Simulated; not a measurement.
# Hg on a Mg site in MgO, calculated

Level of theory: PBEsol, no spin polarisation, scalar-relativistic; plane waves to 420 eV (PAW set soft_2), k-mesh 2×2×2 shifted by half a step.

The relaxed host crystal (Kohn–Sham gap 4.62 eV):

```xyz
2
Lattice="0.0000 2.1070 2.1070 2.1070 0.0000 2.1070 2.1070 2.1070 0.0000" Properties=species:S:1:pos:R:3 pbc="T T T"
Mg    0.0000    0.0000    0.0000
O     2.1070    2.1070    2.1070
```

Supercell of 32 atoms, rows of the matrix [[1,-3,1],[1,1,1],[-3,1,1]] times the cell vectors; Hg on a Mg site at (0.000, 0.000, 0.000) in fractions of the cell above. Atoms are relaxed at the host's cell.

Distances from the Hg atom (Å), by shell of the perfect crystal:

```
shell  perfect crystal  relaxed, charge 0
  6 O             2.11               2.26
```

```csv
charge,gap of the cell on the mesh (eV),carriers
0,3.82,none in the bands
```

On this mesh the host's own supercell has a gap of 6.07 eV.

Formation energy of the neutral defect: 6.62 eV, taking atoms from and to the elements' standard states (no corrections for gases), so it belongs to those chemical potentials alone.

Relaxed cell at charge 0:

```
MgO Hg_Mg charge 0
1.0
    -4.2140    4.2140   -4.2140
     4.2140    4.2140    4.2140
     4.2140   -4.2140   -4.2140
Hg Mg O
1 15 16
Direct
  0.2500 0.7500 0.0000
  0.9976 0.0024 0.0000
  0.5024 0.7500 0.7476
  0.7500 0.2500 0.0000
  0.2500 0.0024 0.7476
  0.5024 0.4976 0.0000
  0.9976 0.2451 0.7476
  0.7500 0.7500 0.5000
  0.5024 0.0024 0.5049
  0.7451 0.4976 0.7476
  0.9976 0.7500 0.2524
  0.2500 0.2500 0.5000
  0.9976 0.4976 0.4951
  0.7549 0.0024 0.2524
  0.5024 0.2549 0.2524
  0.2500 0.4976 0.2524
  0.2500 0.4823 0.7323
  0.9823 0.7500 0.7323
  0.5000 0.5000 0.5000
  0.7500 0.0000 0.7500
  0.2500 0.7500 0.5000
  0.5000 0.2500 0.7500
  0.0000 0.0000 0.5000
  0.7500 0.5000 0.2500
  0.5177 0.7500 0.2677
  0.7500 0.2500 0.5000
  0.9823 0.4823 0.0000
  0.2500 0.0177 0.2677
  0.0000 0.2500 0.2500
  0.7500 0.7500 0.0000
  0.5177 0.0177 0.0000
  0.2500 0.2500 0.0000
```

Caveats: semilocal functionals make gaps too small, which shifts levels too; small supercell, so energies and levels can be off by tenths of an eV; the atoms kept the symmetry of the start, so a distorted state could lie lower.

Time and hardware: 4 of the runs behind this (inputs of 2 to 32 atoms) took 0.61 to 6.9 s of wall time each, on 8 threads of Arm Neoverse V1. Of these: PBEsol cell relaxation (2 atoms), 1.6 s; PBEsol single point (32 atoms), 2.3 s; PBEsol relaxation (32 atoms), 6.9 s. Launch command: `dft run input.yaml --threads 8 --pin off --max-ram 16384MiB --backend cpu --events-out ev --progress --plain --runs-dir out`. The times give a sense of scale, and aren't a controlled comparison. The machines were shared, and the program was a development build.
